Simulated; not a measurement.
The calculation used an electronic-structure code, DFT PBE, scalar-relativistic, plane waves, PAW. All cells share a 420 eV cutoff and Γ-centred k meshes spaced at most about 0.3 Å⁻¹ (about 0.25 or finer for metals, 2π included). Collinear spin in cells that started with moments and kept them past the coarse steps, no spin elsewhere.

All energies are static (0 K, no zero-point motion). Lower structures may exist.

Question: Which of these relaxed structures of ScIn3 is the lowest in energy?
A.

```
Sc In
1.0
     6.20692    0.00000    0.00000
    -3.10346    5.37535    0.00000
     0.00000    0.00000    3.19535
Sc In
1 3
Cartesian
  0.0000 0.0000 1.5977
  3.1035 0.0000 1.5977
  -1.5517 2.6877 1.5977
  1.5517 2.6877 1.5977
```

B.

```
Sc In
1.0
     3.05938    1.76633    4.93978
    -3.05938    1.76633    4.93978
     0.00000   -3.53267    4.93978
Sc In
1 3
Cartesian
  0.0000 0.0000 7.4097
  0.0000 1.7663 4.9398
  -1.5297 -0.8832 4.9398
  1.5297 -0.8832 4.9398
```

C.

```
Sc In
1.0
     4.53707    0.00000    0.00000
     0.00000    4.53707    0.00000
     0.00000    0.00000    4.53707
Sc In
1 3
Direct
  0.00000 0.00000 0.00000
  0.00000 0.50000 0.50000
  0.50000 0.00000 0.50000
  0.50000 0.50000 0.00000
```

Answer: C. It has the Cu3Au (L1_2) type, space group Pm-3m (No. 221); the next, A, with space group P6/mmm (No. 191), lies 0.31 eV/atom higher. Largest moments: C no spin, A 0.4 μB, B 0.0 μB. Counting all near atoms (those within 1.25 times the shortest distance at each site), the lowest has Sc 12, In 12 and the next has Sc 8, In 8.

The magnetic state reached may not be the lowest. The Pm-3m cell at 23.3 Å³/atom was relaxed from a cell as deposited in COD. With atoms moved at random, Pm-3m came back. Other cells relaxed within their symmetry can be saddle points. Some candidate types were left out of the draw beforehand, so a known form may be missing.

Cost: 3 of the runs behind this (PBE cell relaxation; inputs of 4 atoms) needed 57 s to 10 min of wall time each, on one thread of Intel Xeon at 2.7 GHz. Launch command: `dft run input.yaml --threads 1 --pin off --max-ram 2560MiB --backend cpu --events-out ev --progress --plain --runs-dir out`. The hosts were shared, and the program was a development build.
